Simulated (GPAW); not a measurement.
# MgB2 (P6/mmm) in GPAW: further runs, part 3 of 3

GPAW 26.7.0. Earlier steps stand in the parts before.

## Step 5: Single point, PBE

run.py

```python
from ase import Atoms
from ase.dft.bandgap import bandgap
from ase.io import write
from ase.units import GPa
from gpaw import GPAW, PW

atoms = Atoms(['Mg', 'B', 'B'],
              cell=[[3.085, 0.0, 0.0],
                    [-1.5425, 2.6716883707, 0.0],
                    [0.0, 0.0, 3.523]],
              scaled_positions=[[0.0, 0.0, 0.0],
                                [0.6666666667, 0.3333333333, 0.5],
                                [0.3333333333, 0.6666666667, 0.5]],
              pbc=True)

calc = GPAW(mode=PW(800),
            xc='PBE',
            kpts={'size': (10, 10, 8), 'gamma': True},
            occupations={'name': 'methfessel-paxton', 'order': 0, 'width': 0.028999999999999998},
            nbands=17,
            convergence={'density': 1e-05, 'energy': 1e-05},
            maxiter=150,
            txt='gpaw.txt')
atoms.calc = calc
energy = atoms.get_potential_energy()
forces = atoms.get_forces()
stress = atoms.get_stress()
calc.write('gs.gpw')
write('result.traj', atoms)
print(f'Energy: {energy:.6f} eV')
print('Forces (eV/A):')
print(forces.round(4))
print('Stress (GPa):', (stress / GPa).round(3))
print('Fermi level:', round(calc.get_fermi_level(), 4), 'eV')
print(f'Gap: {bandgap(calc)[0]:.4f} eV, direct: {bandgap(calc, direct=True)[0]:.4f} eV')
```

Potentials or basis: GPAW PAW data sets (gpaw-data 1.2.1), pw.

Started as:

```console
> OMP_NUM_THREADS=1 python run.py
```

gpaw.txt:

```text
__  _  _
 | _ |_)|_||  |
 |__||  | ||/\| - 26.7.0

Input parameters:
  mode=PW(ecut=800.0),
  convergence={'density': 1e-05, 'energy': 1e-05},
  kpts=MonkhorstPack(size=(10, 10, 8), gamma=True),
  maxiter=150,
  nbands=17,
  occupations=Occupations(name='methfessel-paxton', order=0, width=0.028999999999999998),
  xc=XC(name='PBE')

Diagonalizing LCAO Hamiltonian
Converting LCAO to pw mode

         B  B

       Mg

Atoms  # Å, Bohr magnetons
|   | symbol |         x |        y |        z |    initial magnetic moments |
|---|--------|-----------|----------|----------|-----------------------------|
| 0 |     Mg |  0.000000 | 0.000000 | 0.000000 | ( 0.0000,  0.0000,  0.0000) |
| 1 |      B |  1.542500 | 0.890563 | 1.761500 | ( 0.0000,  0.0000,  0.0000) |
| 2 |      B | -0.000000 | 1.781126 | 1.761500 | ( 0.0000,  0.0000,  0.0000) |

Unit cell  # Å
| periodic |         x |        y |        z |  lengths |     angles |
|----------|-----------|----------|----------|----------|------------|
|      yes |  3.085000 | 0.000000 | 0.000000 | 3.085000 |  90.000000 |
|      yes | -1.542500 | 2.671688 | 0.000000 | 3.085000 |  90.000000 |
|      yes |  0.000000 | 0.000000 | 3.523000 | 3.523000 | 120.000000 |

Number of symmetries: 24
Symmetry operations  # r_c * U_cc + t_c -> r_c
|    | kind |            matrix            |
|----|------|------------------------------|
|  0 |  σ   |  1, 1, 0,  0,-1, 0,  0, 0, 1 |
|  1 |  C2  |  1, 1, 0,  0,-1, 0,  0, 0,-1 |
|  2 |  C6  |  1, 1, 0, -1, 0, 0,  0, 0, 1 |
|  3 |  S6  |  1, 1, 0, -1, 0, 0,  0, 0,-1 |
|  4 |  E   |  1, 0, 0,  0, 1, 0,  0, 0, 1 |
|  5 |  σ   |  1, 0, 0,  0, 1, 0,  0, 0,-1 |
|  6 |  σ   |  1, 0, 0, -1,-1, 0,  0, 0, 1 |
|  7 |  C2  |  1, 0, 0, -1,-1, 0,  0, 0,-1 |
|  8 |  σ   |  0, 1, 0,  1, 0, 0,  0, 0, 1 |
|  9 |  C2  |  0, 1, 0,  1, 0, 0,  0, 0,-1 |
| 10 |  C3  |  0, 1, 0, -1,-1, 0,  0, 0, 1 |
| 11 |  S3  |  0, 1, 0, -1,-1, 0,  0, 0,-1 |
| 12 |  C6  |  0,-1, 0,  1, 1, 0,  0, 0, 1 |
| 13 |  S6  |  0,-1, 0,  1, 1, 0,  0, 0,-1 |
| 14 |  σ   |  0,-1, 0, -1, 0, 0,  0, 0, 1 |
| 15 |  C2  |  0,-1, 0, -1, 0, 0,  0, 0,-1 |
| 16 |  σ   | -1, 0, 0,  1, 1, 0,  0, 0, 1 |
| 17 |  C2  | -1, 0, 0,  1, 1, 0,  0, 0,-1 |
| 18 |  C2  | -1, 0, 0,  0,-1, 0,  0, 0, 1 |
| 19 |  i   | -1, 0, 0,  0,-1, 0,  0, 0,-1 |
| 20 |  C3  | -1,-1, 0,  1, 0, 0,  0, 0, 1 |
| 21 |  S3  | -1,-1, 0,  1, 0, 0,  0, 0,-1 |
| 22 |  σ   | -1,-1, 0,  0, 1, 0,  0, 0, 1 |
| 23 |  C2  | -1,-1, 0,  0, 1, 0,  0, 0,-1 |

BZ-sampling:
  Number of BZ points: 800
  Number of IBZ points: 70

  Monkhorst-Pack size: [10, 10, 8]
  Monkhorst-Pack shift: [0.05, 0.05, 0.0625]

K-points  # in reciprocal-cell coordinates
|     |                                coordinates |     weight |
|-----|--------------------------------------------|------------|
|   0 | (  0.00000000,   0.00000000,   0.00000000) | 0.00125000 |
[... 84 lines left out ...]
Reference energy: -6788.624023  # eV

eigensolver:
  PPCG
  Converge bands: occupied
  niter=2

density mixing:
  MSR1-Mixer
  Pratt-step length: 0.05
  Maximum mixing coefficient: 0.75
  Old densities: 10
  SVD Regularization: 0.005
  Good broyden scale: 1.0
  Trust region scale: 1.0
  Backstep threshold: 4.0
  History deletion threshold: 6.0
  Fourier metric: weight=20.0, sigma=0.015

occupation numbers:
  Methfessel-Paxton:
    width: 0.0290  # eV
    order: 0

poisson solver:
  ecut: 6400.0  # eV

xc functional:
  name: PBE with 2 nearest neighbor stencil

convergence criteria:
- Maximum integral of absolute [dens]ity change: 1e-05 electrons / valence electron
- Maximum [total energy] change in last 3 cyles: 1e-05 eV / valence electron
- Maximum integral of absolute [eigenst]ate change: 4e-08 eV^2 / valence electron
maximum number of iterations: 150

SCF iterations
|iter     | |      energy | eigst |  dens |
|---------|-|-------------|-------|-------|
|iter:   1| |  -16.880925 | +0.12 |       |
|iter:   2| |  -16.610555 | -2.32 | -0.95 |
|iter:   3| |  -15.426284 | -1.28 | -0.99 |
|iter:   4| |  -15.423377 | -3.25 | -1.78 |
|iter:   5| |  -15.424873 | -3.89 | -2.08 |
|iter:   6| |  -15.424887 | -5.59 | -3.14 |
|iter:   7| |  -15.424887c| -6.15 | -3.70 |
|iter:   8| |  -15.424887c| -7.49c| -4.66 |
|iter:   9| |  -15.424887c| -8.06c| -5.09c|

Converged in 9 steps
Energy contributions relative to reference atoms: (reference = -6788.624023)

Energy contributions:
  Kinetic:          10.084412
  Coulomb:          -6.194482
  Zero:             -0.020355
  External:          0.000000
  Xc:              -19.294273
  Entropy:          -0.000379
  Spinorbit:         0.000000
  ----------------------------
  Free energy:     -15.425077
  Extrapolated:    -15.424887

dipole moment: (-2.215115, -3.836692, -5.059223)  # |e|*Ang

Fermi level: 7.245
Eigenvalues  # (at kpt = [0.000, 0.000, 0.000])
| band index |      eig [eV] | occ [0-2] |
|------------|---------------|-----------|
|          0 |       -68.092 |     2.000 |
|          1 |       -34.865 |     2.000 |
|          2 |       -34.865 |     2.000 |
|          3 |       -34.850 |     2.000 |
|          4 |        -5.194 |     2.000 |
|          5 |         4.280 |     2.000 |
|          6 |         7.580 |     0.000 |
|          7 |         7.580 |     0.000 |
|          8 |         8.865 |     0.000 |
|          9 |        13.518 |     0.000 |
|         10 |        13.518 |     0.000 |
|         11 |        15.280 |     0.000 |
|         12 |        17.143 |     0.000 |
|         13 |        19.904 |     0.000 |
|        ... |               |           |
|         16 |        26.288 |     0.000 |

No gap
No difference between direct/indirect transitions

Forces  # eV/Ang
|       x |        y |       z |
|---------|----------|---------|
| 0.00000 |  0.00000 | 0.00000 |  # Mg   0
| 0.00000 | -0.00000 | 0.00000 |  # B    1
| 0.00000 |  0.00000 | 0.00000 |  # B    2

Stress tensor  # eV/Ang^3
|         x |         y |        z |
|-----------|-----------|----------|
|  0.005711 | -0.000000 | 0.000000 |
| -0.000000 |  0.005711 | 0.000000 |
|  0.000000 |  0.000000 | 0.009830 |

# Writing to gs.gpw (mode='')
```

stdout:

```text
Energy: -15.424887 eV
Forces (eV/A):
[[ 0.  0.  0.]
 [ 0. -0.  0.]
 [ 0.  0.  0.]]
Stress (GPa): [ 0.915  0.915  1.575  0.     0.    -0.   ]
Fermi level: 7.2454 eV
Gap: 0.0000 eV, direct: 0.0000 eV
```

Run time: 17 s. Hardware: 1 thread of Intel Xeon 6975P-C (Granite Rapids), shared host; peak memory 0.18 GiB.

What came out:

```yaml
Free_energy: -15.4251 eV
Pressure: -1.1 GPa
Band_gap_on_the_k_mesh: none (metal or under the smearing width)
```

Levels at points of the mesh, in eV from the Fermi level:
| k point | band 6 | band 7 | band 8 | band 9 | band 10 | band 11 |
| --- | --- | --- | --- | --- | --- | --- |
| (0.00, 0.00, 0.00) | -2.97 | 0.33 | 0.33 | 1.62 | 6.27 | 6.27 |
| (0.00, 0.00, 0.50) | -7.45 | 0.71 | 0.71 | 6.61 | 6.61 | 7.90 |
| (0.50, 0.50, 0.00) | -7.85 | -2.20 | 0.18 | 3.04 | 3.84 | 5.28 |
| (0.50, 0.50, 0.50) | -6.94 | -3.59 | -1.90 | -1.33 | 5.66 | 8.75 |

## Step 6: Summary

| task | level | potentials or basis | cell | smearing | optimizer | fmax | max steps | convergence | eigensolver | gap on the mesh (eV) | pressure (GPa) | relaxed volume (Å³/atom) |
| --- | --- | --- | --- | --- | --- | --- | --- | --- | --- | --- | --- | --- |
| relaxation of cell and atoms | RPBE | the program's PAW data sets (release 1.2.1) made for this functional, pw | relaxed | fermi-dirac 0.05 eV | BFGS | 0.01 eV/Å | 60 | density=1e-05 forces=0.0001 | - | none | -0.1 | 9.83 |
| relaxation of cell and atoms | BLYP+D3(BJ) | PAW data sets generated in the run's folder for this functional, pw | relaxed to 1 GPa | fermi-dirac 0.05 eV | FIRE | 0.01 eV/Å | 40 | density=1e-05 forces=0.0001 | davidson | none | 0.9 | - |
| relaxation of cell and atoms | BLYP+D4 | PAW data sets generated in the run's folder for this functional, pw | relaxed | fermi-dirac 0.05 eV | BFGS | 0.02 eV/Å | 40 | density=1e-05 forces=0.0001 | davidson | none | -0.1 | 9.19 |
| single point | PBE | GPAW PAW data sets (gpaw-data 1.2.1), pw | as given | gaussian 0.029 eV | - | - | - | - | - | none | -1.1 | - |

Alike in all rows: no spin polarisation; k mesh 10 × 10 × 8; cutoff (eV) 800.

Caveats: the real-space grid changes only in steps as the cell moves (some runs); pairwise dispersion overbinds metals, which lowers pressure and volume (some runs).

Absolute energies hang on the potentials; compare differences alone.
